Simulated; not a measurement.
# CaSnO3 (Megawite): relaxation and properties, part 3 of 4

The task, for CaSnO3 (Megawite): find the equilibrium cell and compute bands, density of states and charges.

DFT PBE, scalar-relativistic, plane waves, PAW. The steps go on from the part before.

### Step 4. Relaxation repeated

input.yaml

```yaml
crystal:
  lattice:
    - [5.7485022354, 0.0, 0.0]
    - [0.0, 7.9912220021, 0.0]
    - [0.0, 0.0, 5.574493587]
  atoms:
    - { symbol: Ca, position: [0.0535680013, 0.25, 0.9855461275] }
    - { symbol: Ca, position: [0.9464319987, 0.75, 0.0144538725] }
    - { symbol: Ca, position: [0.4464319987, 0.75, 0.4855461275] }
    - { symbol: Ca, position: [0.5535680013, 0.25, 0.5144538725] }
    - { symbol: Sn, position: [0.5, 0.0, 0.0] }
    - { symbol: Sn, position: [0.5, 0.5, 0.0] }
    - { symbol: Sn, position: [0.0, 0.0, 0.5] }
    - { symbol: Sn, position: [0.0, 0.5, 0.5] }
    - { symbol: O, position: [0.4576349404, 0.25, 0.1073723313] }
    - { symbol: O, position: [0.5423650596, 0.75, 0.8926276687] }
    - { symbol: O, position: [0.0423650596, 0.75, 0.6073723313] }
    - { symbol: O, position: [0.9576349404, 0.25, 0.3926276687] }
    - { symbol: O, position: [0.299497369, 0.0564500497, 0.6968881189] }
    - { symbol: O, position: [0.700502631, 0.5564500497, 0.3031118811] }
    - { symbol: O, position: [0.200502631, 0.9435499503, 0.1968881189] }
    - { symbol: O, position: [0.799497369, 0.4435499503, 0.8031118811] }
    - { symbol: O, position: [0.700502631, 0.9435499503, 0.3031118811] }
    - { symbol: O, position: [0.299497369, 0.4435499503, 0.6968881189] }
    - { symbol: O, position: [0.799497369, 0.0564500497, 0.8031118811] }
    - { symbol: O, position: [0.200502631, 0.5564500497, 0.1968881189] }
basis:
  ecutwfc: 420
kpoints:
  mp_grid: { grid: [6, 4, 6] }
hamiltonian:
  xc: pbe
scf:
  occupations: { method: gaussian, width: 0.02 }
output:
  forces: true
  stress: true
  eigenvalues: true
  write_density: true
  write_potential: true
  elf: true
  volumetric_format: npy
relax:
  adjacent_minimum: "off"
  f_tol: 0.005
  max_steps: 80
  cell: { stress_tol: 0.05 }
```

The run is started by

```
dft run input.yaml --threads 8 --pin off --max-ram 22528MiB --backend cpu --events-out ev --progress --plain --runs-dir out
```

What it wrote:

```text
Warning: RAYON_NUM_THREADS=8 ignored (pool sized by the plan → 8); use --threads N
Engine: dft, aarch64-unknown-linux-gnu
Pseudopotentials: kind: paw
Pseudopotential: Ca, paw, valence charge 10, recommended cutoff 420 eV (normal), Ca.paw
Pseudopotential: Sn, paw, valence charge 14, recommended cutoff 420 eV (normal), Sn.paw
Pseudopotential: O, paw, valence charge 6, recommended cutoff 420 eV (normal), O.paw
Functional definition: PBE
  parameter kappa = 0.804
  parameter beta = 0.06672455060314922
  exchange = pbe_x(kappa = kappa, mu = beta*pi^2/3)
  correlation = pbe_c(beta = beta)
Crystal: 20 atoms, lattice volume = 256.079 Å³
Basis set: ecut = 420 eV, 5019 PW (Γ), exchange–correlation on 80×108×80 points (8 copies of the dense FFT grid, shifted against one another)
Bands: 104, of which v1, the nominal top of the filled ones, is band 84 counted from 1 (83 counted from 0)
Symmetry: 8 space group operations
Space group: Pnma (ITA 62), of the structure as read, at distance tolerance 6.4e-5 Å
k-points: 48 of 144
Non-local potential: Ca, projectors of the file, l = 0: 3, l = 1: 2, l = 2: 2
Non-local potential: Sn, projectors of the file, l = 0: 2, l = 1: 2, l = 2: 2, l = 3: 2
Non-local potential: O, projectors of the file, l = 0: 2, l = 1: 2, l = 2: 1
PAW form: soft (Blöchl's): semilocal exchange-correlation on the pseudo side does not see the compensation charge
PAW one-centre angular grid: Ca, 110 points (default); XC on 64 Gauss nodes
PAW one-centre angular grid: Sn, 590 points (default); XC on 64 Gauss nodes
PAW one-centre angular grid: O, 110 points (default); XC on 64 Gauss nodes
Initial density: superposition of atomic densities (neutral atoms: chi_scale 0, normalization atom), corrected by the library's trained network
Initial wavefunctions: pseudopotential atomic-orbital guess
Functional: x = pbe(κ = 0.804, μ = 0.2195149727645171), c = pbe(β = 0.06672455060314922)
SCF iter   1: F=—  HF=-38188.390580 eV  |F-HF|=—  |Δ(HF+E_count)|=         —  Δρ=1.21e-3  dr2=1.73e-3  ethr=1.77e-3  ⟨swp⟩=8.2  Hψ=23138  notcnv=0  defer=138
preconditioner: auto → Resta (q_TF=auto, 2.543 Å⁻¹)  ε∞=3.6  [insulator: Δε(μ)=2.354 eV  Ē_g=18.071 eV  σ=0.020 eV  W_gap=1.00  n_scr=66 (ndim 8)  ℏωp=29.4 eV  f_vac=0.005  D(μ)=0.00/eV (n_scr^D=0)  ε∞_Penn≈3.6]
SCF iter   2: F=—  HF=-38188.394340 eV  |F-HF|=—  |Δ(HF+E_count)|=   3.76e-3  Δρ=6.42e-4  dr2=5.42e-4  ethr=1.03e-6  ⟨swp⟩=3.1  Hψ=11787  notcnv=0  defer=661
SCF iter   3: F=—  HF=-38188.395026 eV  |F-HF|=—  |Δ(HF+E_count)|=   6.86e-4  Δρ=2.62e-4  dr2=1.15e-4  ethr=3.23e-7  ⟨swp⟩=2.7  Hψ=7899  notcnv=0  defer=661
SCF iter   4: F=—  HF=-38188.395148 eV  |F-HF|=—  |Δ(HF+E_count)|=   1.22e-4  Δρ=5.44e-5  dr2=6.09e-6  ethr=6.83e-8  ⟨swp⟩=2.0  Hψ=6966  notcnv=0  defer=661
SCF iter   5: F=—  HF=-38188.394890 eV  |F-HF|=—  |Δ(HF+E_count)|=   2.58e-4  Δρ=3.59e-5  dr2=2.78e-6  ethr=3.63e-9  ⟨swp⟩=2.0  Hψ=8099  notcnv=0  defer=661
SCF iter   6: F=—  HF=-38188.394891 eV  |F-HF|=—  |Δ(HF+E_count)|=   1.74e-7  Δρ=1.73e-5  dr2=7.01e-7  ethr=1.65e-9  ⟨swp⟩=2.0  Hψ=6520  notcnv=0  defer=661
SCF iter   7: F=-38188.394891 eV  HF=-38188.394891 eV  |F-HF|=2.90e-8  |Δ(HF+E_count)|=   3.71e-8  Δρ=3.75e-6  dr2=4.81e-8  ethr=5.95e-11  ⟨swp⟩=15.2  Hψ=41051  notcnv=0
SCF 1 converged in 7 iterations: F = -38188.394891 eV  dr2 = 4.81e-8
relax step   1: F+E_penalty+E_count = -38188.39489065 eV  Δ(F+E_penalty+E_count) = +0.000e0 eV  max|allowed force component| = 8.897e-4 eV/Å  Δτ_max = 0.0000 Å  P = +0.020 GPa  Ω = 256.079 Å³  (7 SCF iters, dr2 threshold 1.00e-7 eV, accepted)
Initial density: handed on by an earlier stage of this run
Initial wavefunctions: pseudopotential atomic-orbital guess (no wavefunctions were taken with the density)
iter 1 solved again at ethr=5.46e-8 eV; its pass at ethr=3.10e-3 eV (dr2=9.17e-5 eV) is discarded
SCF iter   1: F=—  HF=-38188.395149 eV  |F-HF|=—  |Δ(HF+E_count)|=         —  Δρ=4.38e-6  dr2=4.76e-8  ethr=5.46e-8  ⟨swp⟩=4.5  Hψ=40741  notcnv=0
preconditioner: auto → Resta (q_TF=auto, 2.543 Å⁻¹)  ε∞=3.6  [insulator: Δε(μ)=2.354 eV  Ē_g=18.078 eV  σ=0.020 eV  W_gap=1.00  n_scr=66 (ndim 8)  ℏωp=29.4 eV  f_vac=0.005  D(μ)=0.00/eV (n_scr^D=0)  ε∞_Penn≈3.6]
SCF iter   2: F=—  HF=-38188.394891 eV  |F-HF|=—  |Δ(HF+E_count)|=   2.58e-4  Δρ=2.66e-6  dr2=2.09e-8  ethr=2.83e-11  ⟨swp⟩=3.0  Hψ=10637  notcnv=0
SCF iter   3: F=—  HF=-38188.394891 eV  |F-HF|=—  |Δ(HF+E_count)|=   1.98e-8  Δρ=1.37e-6  dr2=4.81e-9  ethr=1.24e-11  ⟨swp⟩=2.1  Hψ=6981  notcnv=0
SCF iter   4: F=—  HF=-38188.394891 eV  |F-HF|=—  |Δ(HF+E_count)|=   1.87e-9  Δρ=1.03e-6  dr2=7.43e-10  ethr=2.86e-12  ⟨swp⟩=2.0  Hψ=7296  notcnv=0
SCF iter   5: F=—  HF=-38188.394891 eV  |F-HF|=—  |Δ(HF+E_count)|=  7.42e-10  Δρ=6.07e-7  dr2=2.04e-10  ethr=1.00e-12  ⟨swp⟩=8.7  Hψ=25863  notcnv=0
SCF iter   6: F=-38188.394891 eV  HF=-38188.394891 eV  |F-HF|=1.46e-11  |Δ(HF+E_count)|=  5.38e-10  Δρ=9.13e-8  dr2=1.75e-11  ethr=1.00e-12  ⟨swp⟩=6.0  Hψ=21859  notcnv=0
SCF 2 converged in 6 iterations: F = -38188.394891 eV  dr2 = 1.75e-11
relax step   2: F+E_penalty+E_count = -38188.39489066 eV  Δ(F+E_penalty+E_count) = -1.372e-8 eV  max|allowed force component| = 8.235e-4 eV/Å  Δτ_max = 0.0000 Å  P = +0.020 GPa  Ω = 256.079 Å³  stress off target by 2.40e-2 GPa  SCF on the basis re-selected at this cell (its energy is not comparable with the rows above)  (6 SCF iters)
basis re-selected at this cell: Δ(F+E_penalty+E_count) = -1.372e-8 eV, ΔP = +0.000 GPa vs the last step (what re-selecting the basis moved, of the pressure what is left beyond the Pulay correction that the steps carried, after the strain that the cell walked since its last selection, with what the two solves' SCF thresholds leave and, on support functions, any second-order correction that the steps lacked; it is no measure of the basis error at this ecutwfc). This SCF's stress stands 2.40e-2 GPa from its target on what of the cell is left free (relax.cell.stress_tol is 5.00e-2 GPa) and its largest allowed force component is 8.24e-4 eV/Å (relax.f_tol is 5.00e-3 eV/Å): within both
SCF converged after 6 iterations
Free energy (F): -38188.394891 eV
Harris-Foulkes:  -38188.394891 eV  (|F-HF|=1.46e-11)
Internal energy: -38188.394891 eV  (E = F + TS)
E sigma→0 (E₀):  -38188.394891 eV
Fermi energy:    9.427001 eV
--- Per-component energies (eV) ---
  E_band       = -657.953278
  E_kinetic    = 3978.761194
  E_local      = -9316.681833  (includes V_loc(G=0)·N_el)
  E_nonlocal   = 712.403020
  E_hartree    = 4171.260203
  E_xc         = -2960.899367
  E_vxc        = -2198.285472  (∫ρ·V_xc dr)
  E_paw        = -21920.467341  (= ΣΔE_a)
  E_vpaw       = -2176.699909  (= ΣTr[D̂ρ^β])
  E_aug_tail   = 0.029355  (compensation charges beyond the density's cutoff)
  E_ewald      = -12852.800121
  E_smearing   = -0.000000  (= −TS)
  E_closure    = 0.000000  (closes the sum)
  Σ components = -38188.394891   (vs F -38188.394891, Δ=0.00e0)
--- Forces (eV/Å), atoms counted from 1 ---
  atom   1  Ca     0.00082350    -0.00000000     0.00078526
  atom   2  Ca    -0.00082350     0.00000000    -0.00078526
  atom   3  Ca    -0.00082350    -0.00000000     0.00078526
  atom   4  Ca     0.00082350     0.00000000    -0.00078526
  atom   5  Sn     0.00000000    -0.00000000    -0.00000000
  atom   6  Sn     0.00000000    -0.00000000     0.00000000
  atom   7  Sn     0.00000000     0.00000000     0.00000000
  atom   8  Sn     0.00000000     0.00000000     0.00000000
  atom   9  O     -0.00004936     0.00000000     0.00066808
  atom  10  O      0.00004936    -0.00000000    -0.00066808
  atom  11  O      0.00004936     0.00000000     0.00066808
  atom  12  O     -0.00004936    -0.00000000    -0.00066808
  atom  13  O      0.00032214    -0.00017266     0.00036622
  atom  14  O     -0.00032214    -0.00017266    -0.00036622
  atom  15  O     -0.00032214     0.00017266     0.00036622
  atom  16  O      0.00032214     0.00017266    -0.00036622
  atom  17  O     -0.00032214     0.00017266    -0.00036622
  atom  18  O      0.00032214     0.00017266     0.00036622
  atom  19  O      0.00032214    -0.00017266    -0.00036622
  atom  20  O     -0.00032214    -0.00017266     0.00036622
  max |Σ_I F_I| component: 7.59e-19 eV/Å
--- Stress (GPa, compression-positive) ---
        0.016072       0.000000      -0.000000
        0.000000       0.023999       0.000000
       -0.000000       0.000000       0.018666
  P = ⅓ Tr σ = 0.0196 GPa (0.196 kbar)
--- Band table (eV; the first three rows and the last of 48) ---
  k-point 0: bands = ["-29.2327", "-29.2281", "-29.2207", "-29.2168", "-11.9142", "-11.8999", "-11.8690", "-11.7523", "-11.6234", "-11.3353", "-11.3318", "-11.3291", "-11.2076", "-11.2047", "-11.2031", "-11.1804", "-11.1751", "-11.1634", "-11.1595", "-11.1563", "-11.1483", "-11.1349", "-11.1306", "-11.1279", "-10.6175", "-10.6042", "-10.5625", "-10.3775", "-10.3730", "-10.3510", "-10.3258", "-10.3236", "-10.2822", "-10.2808", "-10.2514", "-10.2370", "-9.0894", "-7.9044", "-7.7771", "-7.7304", "-7.6533", "-7.6489", "-7.4828", "-7.4140", "-7.1970", "-6.2464", "-6.2042", "-6.1618", "0.4762", "1.9825", "3.7175", "3.8872", "4.1927", "4.2422", "4.2629", "4.4979", "4.8850", "5.6086", "6.0676", "6.1601", "6.2101", "6.2492", "6.3046", "6.6237", "6.8967", "7.0417", "7.3352", "7.4388", "7.4640", "7.5534", "7.5679", "7.6044", "7.6051", "7.6229", "7.7980", "7.8305", "7.8478", "7.9176", "7.9590", "7.9838", "8.0337", "8.0762", "8.1277", "8.1382", "10.6039", "13.0011", "14.6006", "14.6883", "14.7732", "14.7961", "15.1159", "15.3004", "15.5888", "15.9027", "15.9397", "15.9689", "16.1877", "16.1967", "16.2333", "16.4946", "16.5123", "16.6191", "16.6663", "16.7763"]
  k-point 1: bands = ["-29.2319", "-29.2274", "-29.2214", "-29.2175", "-11.8979", "-11.8728", "-11.8391", "-11.7564", "-11.6017", "-11.3893", "-11.3748", "-11.3464", "-11.2029", "-11.2011", "-11.1999", "-11.1795", "-11.1773", "-11.1624", "-11.1600", "-11.1561", "-11.1504", "-11.1368", "-11.1357", "-11.1308", "-10.6108", "-10.5782", "-10.5573", "-10.3958", "-10.3889", "-10.3751", "-10.3539", "-10.3190", "-10.3061", "-10.2818", "-10.2725", "-10.2413", "-8.9708", "-7.8986", "-7.7800", "-7.6681", "-7.6189", "-7.6140", "-7.5497", "-7.4230", "-7.0398", "-6.3369", "-6.3080", "-6.2067", "0.6048", "2.0795", "3.0681", "3.6963", "4.2140", "4.3946", "4.5856", "4.6676", "5.1345", "5.6756", "5.9370", "6.0051", "6.1331", "6.3163", "6.3248", "6.7049", "6.9385", "6.9692", "7.2173", "7.3492", "7.4058", "7.4795", "7.5567", "7.6312", "7.7084", "7.7522", "7.7732", "7.7852", "7.7865", "7.8278", "7.9253", "7.9507", "8.0597", "8.1130", "8.1225", "8.1257", "10.8740", "13.0967", "14.1320", "14.7391", "14.7702", "14.8058", "15.2956", "15.5421", "15.6463", "15.8139", "15.8714", "15.9468", "16.0262", "16.2122", "16.2177", "16.2252", "16.4600", "16.6519", "16.7090", "16.8723"]
  k-point 2: bands = ["-29.2298", "-29.2260", "-29.2228", "-29.2194", "-11.8575", "-11.8043", "-11.7611", "-11.7539", "-11.5442", "-11.5174", "-11.4868", "-11.3960", "-11.1965", "-11.1898", "-11.1877", "-11.1826", "-11.1757", "-11.1628", "-11.1602", "-11.1556", "-11.1550", "-11.1461", "-11.1404", "-11.1365", "-10.5895", "-10.5365", "-10.5354", "-10.4763", "-10.4417", "-10.4264", "-10.3736", "-10.3369", "-10.3040", "-10.2944", "-10.2830", "-10.2631", "-8.6846", "-8.0310", "-7.7677", "-7.7034", "-7.6231", "-7.5786", "-7.3372", "-7.2153", "-6.7978", "-6.5870", "-6.5768", "-6.3385", "0.9730", "2.2556", "2.3545", "3.2550", "4.2789", "4.5250", "4.7401", "5.1423", "5.5815", "5.8131", "5.8437", "5.9530", "5.9762", "6.3509", "6.4837", "6.5719", "6.5782", "6.7653", "7.0735", "7.2887", "7.3749", "7.4610", "7.5047", "7.5220", "7.6715", "7.7111", "7.7809", "7.8081", "7.8352", "7.8387", "7.9534", "7.9792", "8.0700", "8.0912", "8.0969", "8.1832", "11.5244", "13.2664", "13.4239", "14.6166", "14.8884", "15.1168", "15.3407", "15.4788", "15.5003", "15.5162", "15.7610", "15.9236", "16.0947", "16.1300", "16.2057", "16.2968", "16.3349", "16.6384", "16.7369", "16.8365"]
  k-point 47: bands = ["-29.2244", "-29.2244", "-29.2244", "-29.2244", "-11.7780", "-11.7780", "-11.7780", "-11.7780", "-11.5153", "-11.5153", "-11.5153", "-11.5153", "-11.1840", "-11.1840", "-11.1840", "-11.1840", "-11.1628", "-11.1628", "-11.1628", "-11.1628", "-11.1446", "-11.1446", "-11.1446", "-11.1446", "-10.5929", "-10.5929", "-10.5929", "-10.5929", "-10.4040", "-10.4040", "-10.4040", "-10.4040", "-10.2513", "-10.2513", "-10.2513", "-10.2513", "-7.8063", "-7.8063", "-7.8063", "-7.8063", "-7.5788", "-7.5788", "-7.5788", "-7.5788", "-6.6860", "-6.6860", "-6.6860", "-6.6860", "2.5461", "2.5461", "2.5461", "2.5461", "4.5186", "4.5186", "4.5186", "4.5186", "5.7755", "5.7755", "5.7755", "5.7755", "6.0303", "6.0303", "6.0303", "6.0303", "6.9208", "6.9208", "6.9208", "6.9208", "7.4325", "7.4325", "7.4325", "7.4325", "7.6301", "7.6301", "7.6301", "7.6301", "7.8143", "7.8143", "7.8143", "7.8143", "8.1276", "8.1276", "8.1276", "8.1276", "13.7230", "13.7230", "13.7230", "13.7230", "15.4219", "15.4219", "15.4219", "15.4219", "15.7772", "15.7772", "15.7772", "15.7772", "16.1829", "16.1829", "16.1829", "16.1829", "16.6019", "16.6019", "16.6019", "16.6019"]
--- Relaxed structure (1 steps of the walk, 1 accepted, 1 SCFs on fresh bases) ---
  F+E_penalty+E_count = -38188.39489066 eV   max|allowed force component| = 8.235e-4 eV/Å   (the final SCF, on the basis selected at the relaxed cell)
  cell:  # Å, volume = 256.0786 Å³
    - [5.7485022354, 0.0, 0.0]
    - [0.0, 7.9912220021, 0.0]
    - [0.0, 0.0, 5.574493587]
  atoms:
    - { symbol: Ca, position: [0.053568001299999994, 0.25, 0.9855461274999998] }
    - { symbol: Ca, position: [0.9464319986999999, 0.75, 0.014453872499999998] }
    - { symbol: Ca, position: [0.44643199869999994, 0.75, 0.4855461274999999] }
    - { symbol: Ca, position: [0.5535680013, 0.25, 0.5144538725] }
    - { symbol: Sn, position: [0.49999999999999994, 0.0, 0.0] }
    - { symbol: Sn, position: [0.49999999999999994, 0.5, 0.0] }
    - { symbol: Sn, position: [0.0, 0.0, 0.49999999999999994] }
    - { symbol: Sn, position: [0.0, 0.5, 0.49999999999999994] }
    - { symbol: O, position: [0.45763494039999997, 0.25, 0.10737233129999998] }
    - { symbol: O, position: [0.5423650595999999, 0.75, 0.8926276686999999] }
    - { symbol: O, position: [0.04236505959999999, 0.75, 0.6073723312999999] }
    - { symbol: O, position: [0.9576349403999999, 0.25, 0.39262766869999993] }
    - { symbol: O, position: [0.299497369, 0.0564500497, 0.6968881188999999] }
    - { symbol: O, position: [0.7005026309999999, 0.5564500497, 0.3031118810999999] }
    - { symbol: O, position: [0.20050263099999996, 0.9435499502999999, 0.19688811889999996] }
    - { symbol: O, position: [0.799497369, 0.4435499503, 0.8031118810999998] }
    - { symbol: O, position: [0.7005026309999999, 0.9435499502999999, 0.3031118810999999] }
    - { symbol: O, position: [0.299497369, 0.4435499503, 0.6968881188999999] }
    - { symbol: O, position: [0.799497369, 0.0564500497, 0.8031118810999998] }
    - { symbol: O, position: [0.20050263099999996, 0.5564500497, 0.19688811889999996] }
```

Run time: 31 s. Hardware: 8 threads of Arm Neoverse V2, shared host; peak memory 1.9 GiB.

Step by step:

| step | energy from step 1 (eV/cell) | largest force component (eV/Å) | pressure (GPa) | volume (Å³) |
| --- | --- | --- | --- | --- |
| 1 | 0.0000 | 0.0009 | 0.02 | 256.08 |
| 2 | 0.0000 | 0.0008 | 0.02 | 256.08 |

Step 1 is the start. Step 2 repeats the geometry before it on a plane-wave basis chosen anew for that cell, so its energy need not be comparable with the rows above.

|  | before | after | change |
| --- | --- | --- | --- |
| a (Å) | 5.749 | 5.749 | 0.0 % |
| b (Å) | 7.991 | 7.991 | 0.0 % |
| c (Å) | 5.574 | 5.574 | 0.0 % |
| volume (Å³/atom) | 12.80 | 12.80 | 0.0 % |
| shortest distance (Å) | 2.091 | 2.091 | 0.0 % |
| space group (0.01 Å) | Pnma | Pnma | same |

The run keeps the 8 symmetry operations of the start, so it could not have lowered the symmetry.

Density in a lattice plane of the grid's cell (edges 5.75 and 5.57 Å, at 0.250 of the third edge), which holds Ca and O.

Values in e/Å³, 12 rows by 12 columns:
```
3.90 4.59 1.40 0.15 0.13 0.23 0.23 0.11 0.05 0.05 0.09 0.79
0.68 0.85 0.27 0.07 0.06 0.06 0.06 0.04 0.05 0.06 0.08 0.18
0.06 0.07 0.06 0.07 0.07 0.06 0.06 0.07 0.06 0.07 0.07 0.06
0.06 0.04 0.05 0.06 0.08 0.17 0.68 0.86 0.27 0.07 0.06 0.06
0.23 0.11 0.05 0.05 0.09 0.74 3.83 4.66 1.43 0.15 0.13 0.23
1.52 0.42 0.09 0.03 0.09 1.18 5.59 6.49 2.28 0.27 0.46 1.54
5.95 1.07 0.14 0.03 0.05 0.47 2.48 3.04 0.91 0.24 1.15 5.95
4.39 0.83 0.12 0.04 0.07 0.18 0.38 0.38 0.14 0.15 0.85 4.32
0.71 0.26 0.07 0.07 0.24 0.68 0.70 0.26 0.07 0.07 0.24 0.68
0.39 0.37 0.14 0.15 0.86 4.39 4.27 0.79 0.12 0.04 0.07 0.18
2.52 3.00 0.89 0.24 1.17 6.09 5.75 1.01 0.14 0.03 0.05 0.50
5.73 6.39 2.23 0.26 0.47 1.55 1.50 0.40 0.09 0.03 0.09 1.26
```
Columns run along the first of these edges and rows up along the second, over one cell in 12 and 12 even steps from the bottom left corner. Atoms in the plane (fractional): Ca at (0.05, 0.99), Ca at (0.55, 0.51), O at (0.46, 0.11), O at (0.96, 0.39).

ELF in the same plane.

Values, 12 rows by 12 columns:
```
0.85 0.85 0.78 0.07 0.17 0.45 0.47 0.22 0.03 0.03 0.04 0.59
0.60 0.70 0.26 0.02 0.03 0.05 0.06 0.03 0.03 0.04 0.04 0.11
0.02 0.02 0.02 0.04 0.04 0.02 0.02 0.02 0.02 0.04 0.04 0.02
0.06 0.03 0.03 0.04 0.04 0.10 0.59 0.71 0.27 0.02 0.03 0.05
0.48 0.22 0.03 0.03 0.03 0.60 0.85 0.85 0.76 0.08 0.17 0.44
0.81 0.65 0.16 0.02 0.05 0.80 0.82 0.77 0.81 0.11 0.65 0.82
0.58 0.80 0.38 0.03 0.02 0.49 0.82 0.84 0.62 0.14 0.84 0.59
0.77 0.79 0.31 0.03 0.10 0.11 0.17 0.23 0.08 0.22 0.82 0.76
0.76 0.41 0.06 0.09 0.62 0.81 0.75 0.41 0.06 0.09 0.63 0.81
0.17 0.23 0.07 0.21 0.81 0.76 0.76 0.80 0.32 0.03 0.10 0.11
0.83 0.84 0.62 0.14 0.82 0.60 0.58 0.81 0.38 0.03 0.02 0.49
0.82 0.78 0.84 0.11 0.64 0.83 0.81 0.66 0.17 0.02 0.06 0.77
```
Columns run along the first of these edges and rows up along the second, over one cell in 12 and 12 even steps from the bottom left corner. Atoms in the plane (fractional): Ca at (0.05, 0.99), Ca at (0.55, 0.51), O at (0.46, 0.11), O at (0.96, 0.39).

Both are smooth fields of the valence electrons: close to the nuclei they are not physical.

Maxima of ELF outside the ion cores: 0.86 in the shell around O, 0.6 Å from O; 0.85 beside O, off the lines to its neighbours, 0.7 Å from O.

(Part 3 of 4 ends here.)
